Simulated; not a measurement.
**NbGa₃: pressure against volume**

NbGa₃, I4/mmm, a = 3.825 Å, c = 8.801 Å. The structure is a COD entry; whether it is the stable form wasn't checked. The program: PBE, PAW, 420 eV, Γ-centred 16×16×16 mesh on 4 atoms, Gaussian smearing 0.10 eV; no spin polarisation. Shape and atoms are relaxed at each volume; pressure is positive in compression.

| V (Å³/atom) | P (GPa) |
| --- | --- |
| 14.162 | ? |
| 14.645 | 14.33 |
| 15.128 | 8.72 |
| 15.611 | 3.99 |
| 16.094 | 0.01 |
| 16.577 | -3.34 |
| 17.059 | -6.17 |
| 17.703 | -9.24 |

Task: Take V0 = 16.094 Å³/atom, count pressures from its P0 = 0.01 GPa, fit the third-order Birch–Murnaghan form to the other rows, and predict the missing pressure.

Result: With the Eulerian strain f = ½[(V0/V)^(2/3) − 1] and y = (P − P0)/[3f(1 + 2f)^(5/2)], the form is the line y = B0 + 1.5 B0 (B0′ − 4) f. Rows (f, y): 0.03246, 125.7; 0.02106, 124.3; 0.01026, 122.9; -0.00976, 120.2; -0.01904, 119.2; -0.03077, 117.5. Means f = 0.0007017, y = 121.63; Σ(Δf)² = 0.003004, ΣΔfΔy = 0.3887; the slope is their ratio. y = 121.5 + 129.4 f GPa, so B0 = 121.5 GPa and B0′ = 4 + 2 × (129.4)/(3 × 121.5) = 4.71. At V = 14.162, f = 0.04450, y = 127.26 and P = 21.04 GPa. The run gave 20.98 GPa, so the fit is 0.06 GPa too high, a small miss on the scale of the series.

Cost: 8 runs of about 25 core-minutes in all, on Arm Neoverse V1 (shared hosts).